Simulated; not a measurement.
**La on a Ga site in GaP, calculated**

Computed with a plane-wave PAW code (scalar-relativistic, PAW set soft_2): PBE, no spin polarisation, 420 eV cutoff, k-mesh 2×2×2 shifted by half a step.

The relaxed host crystal (Kohn–Sham gap 1.58 eV):

```
CELL_PARAMETERS angstrom
0.00000 2.75256 2.75256
2.75256 0.00000 2.75256
2.75256 2.75256 0.00000
ATOMIC_POSITIONS crystal
Ga 0.00000 0.00000 0.00000
P 0.25000 0.25000 0.25000
```

Supercell of 32 atoms, rows of the matrix [[3,-1,-1],[-1,3,-1],[-1,-1,3]] times the cell vectors; La on a Ga site at (0.000, 0.000, 0.000) in fractions of the cell above. Atoms are relaxed at the host's cell.

Distances from the La atom (Å), by shell of the perfect crystal:

| shell | perfect crystal | relaxed, charge 0 |
| --- | --- | --- |
| 4 P | 2.38 | 2.75 |

```json
{"charge": "0", "gap of the cell on the mesh (eV)": "1.90", "carriers": "none in the bands"}
```

On this mesh the host's own supercell has a gap of 2.30 eV.

Formation energy of the neutral defect: 0.47 eV, taking atoms from and to the elements' standard states (no corrections for gases), so it belongs to those chemical potentials alone.

Caveats: semilocal functionals make gaps too small, which shifts levels too; small supercell, so energies and levels can be off by tenths of an eV; the atoms kept the symmetry of the start, so a distorted state could lie lower.

Run times: 4 of the runs behind this (inputs of 2 to 32 atoms) took 0.79 to 32 s of wall time each, on 8 threads of Arm Neoverse V2. Of these: PBE cell relaxation (2 atoms), 1.2 s; PBE single point (32 atoms), 3.7 s; PBE relaxation (32 atoms), 32 s. The times give a sense of scale, and aren't a controlled comparison. The machines were shared, so the times are rough. The program was a development build.
